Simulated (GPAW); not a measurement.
# InP (P6_3mc) in GPAW: equation of state

How stiff is InP in PBEsol, and what volume does it want? The cell is scaled to several volumes.

All numbers are computed with GPAW 26.7.0; they aren't measurements. Logs are shortened: lines on timing, memory, paths and dates and some standing lists are left out, and cuts for length are marked. The log counts tension as positive stress, the text compression.

## (1) Starting point

Symmetry: P6_3mc, No. 186, hexagonal system. Conventional cell: a = 4.168 Å, b = 4.168 Å, c = 6.840 Å, α = 90.00°, β = 90.00°, γ = 120.00°. Around In (site symmetry 3m) lie 4 P at 2.55 to 2.56 Å. P (site symmetry 3m) has 4 In at 2.55 to 2.56 Å as nearest neighbours.

Measurements of this composition are mostly on another form, of space group No. 216.

## (2) Equation of state, PBEsol

Input file run.py:

```python
from ase import Atoms
from ase.eos import EquationOfState
from ase.io import Trajectory
from ase.units import GPa
from ase.parallel import parprint
from gpaw import GPAW, PW, setup_paths

setup_paths.insert(0, '.')

atoms = Atoms(['In', 'In', 'P', 'P'],
              cell=[[4.1681106533, 0.0, 0.0],
                    [-2.0840553266, 3.6096897115, 0.0],
                    [0.0, 0.0, 6.83999007]],
              scaled_positions=[[0.3333333333, 0.6666666667, 0.00019625],
                                [0.6666666667, 0.3333333333, 0.50019625],
                                [0.3333333333, 0.6666666667, 0.37480475],
                                [0.6666666667, 0.3333333333, 0.87480475]],
              pbc=True)

traj = Trajectory('eos.traj', 'w')
volumes, energies = [], []
for x in [0.94, 0.96, 0.98, 1.0, 1.02, 1.04, 1.06]:
    a = atoms.copy()
    a.set_cell(atoms.cell * x**(1 / 3), scale_atoms=True)
    calc = GPAW(mode=PW(600),
                xc='PBEsol',
                kpts={'size': (7, 7, 4), 'gamma': True},
                occupations={'name': 'fermi-dirac', 'width': 0.05},
                nbands=31,
                convergence={'density': 1e-05, 'energy': 1e-05},
                maxiter=150,
                txt=f'eos-{x:.2f}.txt')
    a.calc = calc
    energies.append(a.get_potential_energy(force_consistent=True))
    volumes.append(a.get_volume())
    p = -a.get_stress()[:3].mean() / GPa
    calc.write(f'eos-{x:.2f}.gpw')
    traj.write(a)
    parprint(f'{x:.2f} {volumes[-1]:10.4f} A^3 {energies[-1]:14.6f} eV {p:9.3f} GPa', flush=True)

v0, e0, B = EquationOfState(volumes, energies, eos='birchmurnaghan').fit()
parprint(f'V0 = {v0:.4f} A^3, E0 = {e0:.6f} eV, B0 = {B / GPa:.2f} GPa')
```

Potentials or basis: PAW data sets generated in the run's folder for this functional, pw.

Launch:

```console
$ gpaw-setup -f PBEsol In P
$ OMP_NUM_THREADS=1 mpirun -n 4 gpaw python run.py
```

Log:

```text
__  _  _
 | _ |_)|_||  |
 |__||  | ||/\| - 26.7.0

Input parameters:
  mode=PW(ecut=600.0),
  convergence={'density': 1e-05, 'energy': 1e-05},
  kpts=MonkhorstPack(size=(7, 7, 4), gamma=True),
  maxiter=150,
  nbands=31,
  occupations=Occupations(name='fermi-dirac', width=0.05),
  xc=XC(name='PBEsol')

Diagonalizing LCAO Hamiltonian
Converting LCAO to pw mode

            P

            In
        P

        In

Atoms  # Å, Bohr magnetons
|   | symbol |         x |        y |        z |    initial magnetic moments |
|---|--------|-----------|----------|----------|-----------------------------|
| 0 |     In | -0.000000 | 2.373936 | 0.001324 | ( 0.0000,  0.0000,  0.0000) |
| 1 |     In |  2.055889 | 1.186968 | 3.375097 | ( 0.0000,  0.0000,  0.0000) |
| 2 |      P | -0.000000 | 2.373936 | 2.529012 | ( 0.0000,  0.0000,  0.0000) |
| 3 |      P |  2.055889 | 1.186968 | 5.902786 | ( 0.0000,  0.0000,  0.0000) |

Unit cell  # Å
| periodic |         x |        y |        z |  lengths |     angles |
|----------|-----------|----------|----------|----------|------------|
|      yes |  4.111778 | 0.000000 | 0.000000 | 4.111778 |  90.000000 |
|      yes | -2.055889 | 3.560904 | 0.000000 | 4.111778 |  90.000000 |
|      yes |  0.000000 | 0.000000 | 6.747546 | 6.747546 | 120.000000 |

Number of symmetries: 6
Symmetry operations  # r_c * U_cc + t_c -> r_c
|   | kind |            matrix            |
|---|------|------------------------------|
| 0 |  σ   |  1, 1, 0,  0,-1, 0,  0, 0, 1 |
| 1 |  E   |  1, 0, 0,  0, 1, 0,  0, 0, 1 |
| 2 |  C3  |  0, 1, 0, -1,-1, 0,  0, 0, 1 |
| 3 |  σ   |  0,-1, 0, -1, 0, 0,  0, 0, 1 |
| 4 |  σ   | -1, 0, 0,  1, 1, 0,  0, 0, 1 |
| 5 |  C3  | -1,-1, 0,  1, 0, 0,  0, 0, 1 |

BZ-sampling:
  Number of BZ points: 196
  Number of IBZ points: 28

  Monkhorst-Pack size: [7, 7, 4]
  Monkhorst-Pack shift: [0.0, 0.0, 0.125]

K-points  # in reciprocal-cell coordinates
|     |                                coordinates |     weight |
|-----|--------------------------------------------|------------|
|   0 | (  0.00000000,   0.00000000,   0.00000000) | 0.00510204 |
|   1 | (  0.00000000,   0.00000000,   0.25000000) | 0.01020408 |
|   2 | (  0.00000000,   0.00000000,   0.50000000) | 0.00510204 |
|   3 | (  0.14285714,   0.00000000,  -0.25000000) | 0.03061224 |
|   4 | (  0.14285714,   0.00000000,   0.00000000) | 0.03061224 |
|   5 | (  0.14285714,   0.00000000,   0.25000000) | 0.03061224 |
|   6 | (  0.14285714,   0.00000000,   0.50000000) | 0.03061224 |
|   7 | (  0.28571429,  -0.14285714,   0.00000000) | 0.03061224 |
|   8 | (  0.28571429,  -0.14285714,   0.25000000) | 0.06122449 |
|   9 | (  0.28571429,  -0.14285714,   0.50000000) | 0.03061224 |
| ... |                                            |            |
|  27 | (  0.42857143,   0.42857143,   0.50000000) | 0.03061224 |

Plane wave coefficients: 3333
Cutoff: 600.0 eV

Spin-components: 1 (collinear spins)
Bands:           31
Projectors:      22
Spin-degeneracy: 2
Datatype:        complex128

Parallelization:
  kpt:    4
  domain: 1
  band:   1

Density:
  Valence electrons: 36.0
  Components: 1
  Grid points: [24 24 40]
  Charge: 0.0  # |e|

Potential:
  Grid points: [24 24 40]

species:
  In:
    name:    Indium
    Z:       49.0
    valence: 13
    core:    36
    charge:  0.0  # [|e|]
    compensation charges:
      type: gauss
      rc: 0.36  # [Å]
      lmax: 2
    cutoffs:
      filter: 2.09  # [Å]
      core: 2.48  # [Å]
    projectors
    | kind |    occ | energy [eV] | rcut [Å] |
    |------|--------|-------------|----------|
    |   5s |  2.000 |      -8.248 |    1.185 |
    |   5p |  1.000 |      -2.521 |    1.244 |
    |   4d | 10.000 |     -18.596 |    1.148 |
    |    s |        |      18.964 |    1.185 |
    |    p |        |      24.691 |    1.244 |
    |    d |        |       8.615 |    1.148 |

    Using partial waves for In as LCAO basis

  P:
    name:    Phosphorus
    Z:       15.0
    valence: 5
    core:    10
    charge:  0.0  # [|e|]
    compensation charges:
      type: gauss
      rc: 0.30  # [Å]
      lmax: 2
    cutoffs:
      filter: 1.69  # [Å]
      core: 1.81  # [Å]
    projectors
    | kind |    occ | energy [eV] | rcut [Å] |
    |------|--------|-------------|----------|
    |   3s |  2.000 |     -13.916 |    0.953 |
    |   3p |  3.000 |      -5.479 |    0.953 |
    |    s |        |      13.296 |    0.953 |
    |    p |        |      21.732 |    0.953 |
    |    d |        |       0.000 |    0.953 |

    Using partial waves for P as LCAO basis

Reference energy: -338379.001931  # eV

eigensolver:
  PPCG
  Converge bands: occupied
  niter=2

density mixing:
  MSR1-Mixer
  Pratt-step length: 0.05
  Maximum mixing coefficient: 0.75
  Old densities: 10
  SVD Regularization: 0.005
  Good broyden scale: 1.0
  Trust region scale: 1.0
  Backstep threshold: 4.0
  History deletion threshold: 6.0
  Fourier metric: weight=20.0, sigma=0.015

occupation numbers:
  Fermi-Dirac:
    width: 0.0500  # eV

poisson solver:
  ecut: 4800.0  # eV

xc functional:
  name: PBEsol with 2 nearest neighbor stencil

convergence criteria:
- Maximum integral of absolute [dens]ity change: 1e-05 electrons / valence electron
- Maximum [total energy] change in last 3 cyles: 1e-05 eV / valence electron
- Maximum integral of absolute [eigenst]ate change: 4e-08 eV^2 / valence electron
maximum number of iterations: 150

SCF iterations
|iter     | |      energy | eigst |  dens |
|---------|-|-------------|-------|-------|
|iter:   1| |  -19.447374 | -0.24 |       |
|iter:   2| |  -19.304811 | -2.15 | -1.13 |
|iter:   3| |  -18.739662 | -1.69 | -1.17 |
|iter:   4| |  -18.731293 | -3.14 | -1.75 |
|iter:   5| |  -18.730658 | -3.94 | -2.28 |
|iter:   6| |  -18.730725 | -5.25 | -3.00 |
|iter:   7| |  -18.730733c| -6.28 | -3.55 |
|iter:   8| |  -18.730732c| -7.13 | -4.13 |
|iter:   9| |  -18.730732c| -8.40c| -4.74 |
|iter:  10| |  -18.730732c| -8.91c| -5.42c|

Converged in 10 steps
Energy contributions relative to reference atoms: (reference = -338379.001931)

Energy contributions:
  Kinetic:          43.279573
  Coulomb:         -39.498723
  Zero:              0.244476
  External:          0.000000
  Xc:              -22.756056
  Entropy:          -0.000006
  Spinorbit:         0.000000
  ----------------------------
  Free energy:     -18.730734
  Extrapolated:    -18.730732

dipole moment: (0.000007, -0.000001, -19.443517)  # |e|*Ang

Fermi level: 5.478
Eigenvalues  # (at kpt = [0.000, 0.000, 0.000])
| band index |      eig [eV] | occ [0-2] |
|------------|---------------|-----------|
|          0 |        -9.235 |     2.000 |
|        ... |               |           |
|         10 |        -6.670 |     2.000 |
|         11 |        -4.840 |     2.000 |
|         12 |        -0.892 |     2.000 |
|         13 |         3.978 |     2.000 |
|         14 |         3.978 |     2.000 |
|         15 |         4.954 |     2.000 |
[... 8 lines left out ...]
|         24 |        10.468 |     0.000 |
|         25 |        12.713 |     0.000 |
|        ... |               |           |
|         30 |        14.624 |     0.000 |

Gap: 0.780 eV
Transition (v -> c):
  (s=0, k=0, n=17, [0.00, 0.00, 0.00]) -> (s=0, k=0, n=18, [0.00, 0.00, 0.00])
No difference between direct/indirect transitions

Stress tensor  # eV/Ang^3
|         x |         y |         z |
|-----------|-----------|-----------|
| -0.010433 |  0.000000 |  0.000000 |
|  0.000000 | -0.010433 |  0.000000 |
|  0.000000 |  0.000000 | -0.010439 |

# Writing to eos-0.96.gpw (mode='')
```

It took 2.9 min on 4 MPI ranks of Arm Neoverse N1, shared host; peak memory 0.4 GiB.

What came out:

```
Equilibrium volume                        : 25.30 Å³/atom
Bulk modulus at fixed shape and positions : 67 GPa
Pressure derivative of the bulk modulus   : 4.7
```

Energy against volume, from the lowest point:
```csv
volume (Å³/atom),energy (meV/atom)
24.184,11.23
24.699,3.10
25.213,0.00
25.728,1.40
26.242,6.79
26.757,15.76
27.272,27.90
```

Caveat: the cell was scaled at fixed shape and fractional positions, which overstates the stiffness of a crystal with free parameters, most of all of layers and chains.
